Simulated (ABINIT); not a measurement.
# ZrC (Fm-3m) in ABINIT: further runs, part 2 of 3

ABINIT 10.8.3 (patched build). The steps go on from the part before.

### 3 Single point, PBEsol

Contents of run.abi:

```
# Pseudopotentials
pp_dirpath "./"
pseudos "Zr.GGA_PBE-JTH.xml, C.GGA_PBE-JTH.xml"

# Structure
acell 3*1.0
rprim
     0.0000000000     4.4692022847     4.4692022847
     4.4692022847     0.0000000000     4.4692022847
     4.4692022847     4.4692022847     0.0000000000
ntypat 2
znucl 40 6
natom 2
typat 1 2
xred
     0.5000000000     0.5000000000     0.5000000000
     0.0000000000     0.0000000000     0.0000000000

# Plane-wave basis
ecut 20.0
pawecutdg 40.0

# k points
kptopt 1
ngkpt 6 6 6
nshiftk 1
shiftk 0.0 0.0 0.0

# Exchange and correlation
ixc -116133

# Bands and occupations
nband 12
occopt 3
tsmear 0.05 eV

# SCF cycle
nstep 100
tolvrs 1.0e-9

# Output
iomode 3
prtwf 0
prteig 0
prtebands 0
prtden 1
prtvha 1
prtvclmb 1
prtpot 1
```

Potentials or basis: JTH PAW PBE v2.0.

Started as:

```
abinit run.abi > log 2>&1
```

run.abo:

```text
.Version 10.8.3 of ABINIT
 Symmetries : space group Fm -3 m (#225); Bravais cF (face-center cubic)
================================================================================
 Values of the parameters that define the memory need of the present run
     intxc =       0    ionmov =       0      iscf =      17    lmnmax =      18
     lnmax =       6     mgfft =      27  mpssoang =       3    mqgrid =    3001
     natom =       2  nloc_mem =       2    nspden =       1   nspinor =       1
    nsppol =       1      nsym =      48    n1xccc =       1    ntypat =       2
    occopt =       3   xclevel =       2
       mpw =         773          nfft =       19683          nkpt =          16
 PAW method is used; the additional fine FFT grid is defined by:
   mgfftf=        36    nfftf =     46656
================================================================================
================================================================================

--------------------------------------------------------------------------------
------------- Echo of variables that govern the present computation ------------
--------------------------------------------------------------------------------
 -outvars: echo values of preprocessed input variables --------
            acell      1.0000000000E+00  1.0000000000E+00  1.0000000000E+00 Bohr
              amu      9.12240000E+01  1.20110000E+01
             ecut      2.00000000E+01 Hartree
              ixc     -116133
         kptrlatt        6    0    0      0    6    0      0    0    6
          kptrlen      3.79224389E+01
            natom           2
            nband          12
            ngfft          27      27      27
          ngfftdg          36      36      36
             nkpt          16
            nstep         100
             nsym          48
           ntypat           2
           occopt           3
        pawecutdg      4.00000000E+01 Hartree
         pawxcdev           0
        prtebands           0
           prteig           0
           prtpot           1
         prtvclmb           1
           prtvha           1
            prtwf           0
            rprim      0.0000000000E+00  4.4692022847E+00  4.4692022847E+00
                       4.4692022847E+00  0.0000000000E+00  4.4692022847E+00
[... 151 lines left out ...]
 frms,max,avg= 0.0000000E+00 0.0000000E+00   0.000E+00  0.000E+00  0.000E+00 e/A
 length scales=  1.000000000000  1.000000000000  1.000000000000 bohr
              =  0.529177210544  0.529177210544  0.529177210544 angstroms
 Fermi (or HOMO) energy (hartree) =   0.41161   Average Vxc (hartree)=  -0.45082
 Eigenvalues (hartree) for nkpt=  16  k points:
 kpt#   1, nband= 12, wtk=  0.00463, kpt=  0.0000  0.0000  0.0000 (reduced coord)
  -1.35248   -0.53478   -0.53478   -0.53478    0.00183    0.44918    0.44918    0.44918
   0.45244    0.45244    0.45244    0.51485
      occupation numbers for kpt#   1
   2.00000    2.00000    2.00000    2.00000    2.00000    0.00000    0.00000    0.00000
   0.00000    0.00000    0.00000    0.00000
 prteigrs : prtvol=0 or 1, do not print more k-points.

--- !EnergyTerms
iteration_state     : {dtset: 1, }
comment             : Components of total free energy in Hartree
kinetic             :  1.53358849752397E+01
hartree             :  7.02561753376513E+00
xc                  : -8.85020869226450E+00
Ewald energy        : -4.68871308238304E+01
psp_core            :  1.79002106478418E+00
local_psp           : -3.34420235529748E+01
PAW spherical_terms :  1.17297917650348E+01
internal            : -5.32980477302460E+01
'-kT*entropy'       : -9.39145298732976E-05
total_energy        : -5.32981416447759E+01
total_energy_eV     : -1.45031631848900E+03
...

--- !EnergyTermsDC
iteration_state     : {dtset: 1, }
comment             : '"Double-counting" decomposition of free energy'
band_energy         : -3.89179128059535E+00
Ewald energy        : -4.68871308238304E+01
psp_core            :  1.79002106478418E+00
xc_dc               : -5.99087567464612E+00
PAW spherical_terms :  1.68172112619480E+00
internal            : -5.32980555880929E+01
'-kT*entropy'       : -9.39145298732976E-05
total_energy_dc     : -5.32981495026228E+01
total_energy_dc_eV  : -1.45031653231191E+03
...

--- !EnergyTermsWithPAWCore
iteration_state     : {dtset: 1, }
comment             : 'Components of total free energy, including PAW core contributions'
Total energy        : -3.63478912011513E+03
Total energy DC     : -3.63478912797297E+03
Total energy (eV)   : -9.89076506701421E+04
Total energy DC (eV): -9.89076508839650E+04
...

 Cartesian components of stress tensor (hartree/bohr^3)
  sigma(1 1)=  2.92563335E-04  sigma(3 2)=  0.00000000E+00
  sigma(2 2)=  2.92563335E-04  sigma(3 1)=  0.00000000E+00
  sigma(3 3)=  2.92563335E-04  sigma(2 1)=  0.00000000E+00

-Cartesian components of stress tensor (GPa)         [Pressure= -8.6075E+00 GPa]
- sigma(1 1)=  8.60751050E+00  sigma(3 2)=  0.00000000E+00
- sigma(2 2)=  8.60751050E+00  sigma(3 1)=  0.00000000E+00
- sigma(3 3)=  8.60751050E+00  sigma(2 1)=  0.00000000E+00

== END DATASET(S) ==============================================================
================================================================================

 -outvars: echo values of variables after computation  --------
            acell      1.0000000000E+00  1.0000000000E+00  1.0000000000E+00 Bohr
           etotal     -5.3298149503E+01
            fcart     -0.0000000000E+00 -0.0000000000E+00 -0.0000000000E+00
                      -0.0000000000E+00 -0.0000000000E+00 -0.0000000000E+00
            rprim      0.0000000000E+00  4.4692022847E+00  4.4692022847E+00
                       4.4692022847E+00  0.0000000000E+00  4.4692022847E+00
                       4.4692022847E+00  4.4692022847E+00  0.0000000000E+00
           strten      2.9256333528E-04  2.9256333528E-04  2.9256333528E-04
                       0.0000000000E+00  0.0000000000E+00  0.0000000000E+00
           xangst      2.3649999984E+00  2.3649999984E+00  2.3649999984E+00
                       0.0000000000E+00  0.0000000000E+00  0.0000000000E+00
             xred      5.0000000000E-01  5.0000000000E-01  5.0000000000E-01
                       0.0000000000E+00  0.0000000000E+00  0.0000000000E+00
 Calculation completed.
```

What came out:

```
Free energy                                           : -1450.3165 eV
Pressure                                              : -8.6 GPa
Band gap on the k mesh                                : none (metal or under the smearing width)
Valence electrons inside the program's atomic spheres : Zr 9.02; C 2.37
```

Levels at points of the mesh, in eV from the Fermi level:
```tsv
k point	band 4	band 5	band 6	band 7	band 8	band 9	band 10	band 11	band 12
(0.00, 0.00, 0.00)	-25.75	-11.15	1.02	1.02	1.02	1.11	1.11	1.11	2.81
(0.50, 0.00, 0.00)	-25.83	-8.11	-5.20	-2.81	-2.81	4.46	4.46	5.28	6.45
(0.50, 0.50, 0.00)	-26.02	-9.95	-2.02	-1.69	0.12	0.12	4.42	5.60	5.60
```

Caveat: the k mesh is coarse (spacing up to 0.38 Å⁻¹), so the values aren't converged; the PAW data sets were made with another functional, which shifts forces and pressure a little.

### 4 Single point, LDA

Contents of run.abi:

```
pp_dirpath "./"
pseudos "Zr.LDA_PW-JTH.xml, C.LDA_PW-JTH.xml"

acell 3*1.0
rprim
     0.0000000000     4.4692022847     4.4692022847
     4.4692022847     0.0000000000     4.4692022847
     4.4692022847     4.4692022847     0.0000000000
ntypat 2
znucl 40 6
natom 2
typat 1 2
xred
     0.5000000000     0.5000000000     0.5000000000
     0.0000000000     0.0000000000     0.0000000000

ecut 20.0
pawecutdg 40.0

kptopt 1
ngkpt 4 4 4
nshiftk 1
shiftk 0.0 0.0 0.0

ixc 7

nband 12
occopt 3
tsmear 0.00183747

nstep 100
tolvrs 1.0e-9

iomode 3
prtwf 0
prtden 0
prteig 0
prtebands 0
enunit 1
```

Potentials or basis: JTH PAW LDA v2.0.

Started as:

```
abinit run.abi > log 2>&1
```

It converged, with:

```yaml
Free_energy: -1456.0637 eV
Pressure: -13.5 GPa
Band_gap_on_the_k_mesh: none (metal or under the smearing width)
Valence_electrons_inside_the_program's_atomic_spheres: Zr 9.04; C 2.37
```

Levels at points of the mesh, in eV from the Fermi level:
| k point | band 6 | band 7 | band 8 | band 9 | band 10 | band 11 |
| --- | --- | --- | --- | --- | --- | --- |
| (0.00, 0.00, 0.00) | 1.06 | 1.06 | 1.06 | 1.24 | 1.24 | 1.24 |
| (0.50, 0.00, 0.00) | -5.07 | -2.71 | -2.71 | 4.57 | 4.57 | 5.35 |
| (0.50, 0.50, 0.00) | -1.90 | -1.54 | 0.19 | 0.19 | 4.56 | 5.72 |

Caveat: the k mesh is coarse (spacing up to 0.58 Å⁻¹), so the values aren't converged.

(Part 2 of 3 ends here.)
